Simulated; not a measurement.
**SrHgO$_{2}$: what symmetry allows forces and stress to be**

```yaml
crystal:
  lattice:
    - [1.92403, 1.11084, 6.37516]
    - [-1.92403, 1.11084, 6.37516]
    - [0.00000, -2.22167, 6.37516]
  atoms:
    - { symbol: Sr, position: [0.52339, 0.47661, 0.50000] }
    - { symbol: Hg, position: [0.00000, 0.00000, 0.00000] }
    - { symbol: O, position: [0.10368, 0.10368, 0.10368] }
    - { symbol: O, position: [0.89632, 0.89632, 0.89632] }
```

Method: DFT PBEsol, scalar-relativistic, plane waves, PAW.

Cutoff 420 eV; k points 9×9×9 on the computed 4-atom cell (Γ-centred); Gaussian smearing, width 0.02 eV; no spin polarisation.

This distorted cell has space group C2, with 2 operations.

Question: Without a calculation: in which directions can each atom feel a force?

Answer: A force must be left unchanged by every operation that keeps its atom in place, so it lies in the space that those operations leave fixed. Atoms that the group maps onto each other feel forces of one size.
```
atom site symmetry operations at the site equivalent to atom allowed force (Cartesian)
 Sr1              2                       2                   1   along (1.00, 0.00, 0.00)
 Hg2              2                       2                   2   along (1.00, 0.00, 0.00)
  O3              1                       1                   3              any direction
  O4              1                       1                   3              any direction
```

That leaves 5 independent force components of 12, tied by 1 condition that the forces sum to zero, so 4 remain. A relaxation in this cell that keeps the symmetry moves the atoms in these directions alone.

Question: And the stress tensor?

Answer: It must be invariant under the point group, which leaves 4 independent components: xz, xy vanish.

Question: Do the computed values obey this?

Answer: Yes. Forces (eV/Å):
```
Sr1 -0.360  0.000  0.000
Hg2  0.022  0.000  0.000
O3   0.169  0.025 -0.374
O4   0.169 -0.025  0.374
```

Stress (GPa, compression positive, xx yy zz yz xz xy): -0.95 -1.07 -4.67 -0.13 0.00 0.00. The program imposes the same operations on density, forces and stress, so this confirms the analysis and is no independent test of the calculation.

Spin–orbit coupling is left out, which can shift energies with elements as heavy as these.

Time and hardware: the PBEsol single point behind this (4 atoms in its input) took 69 s of wall time on one thread (processor not recorded). The command was `dft run input.yaml --threads 1 --pin off --max-ram 1331MiB --backend cpu --events-out ev --progress --plain --runs-dir out`. The program was a development build.
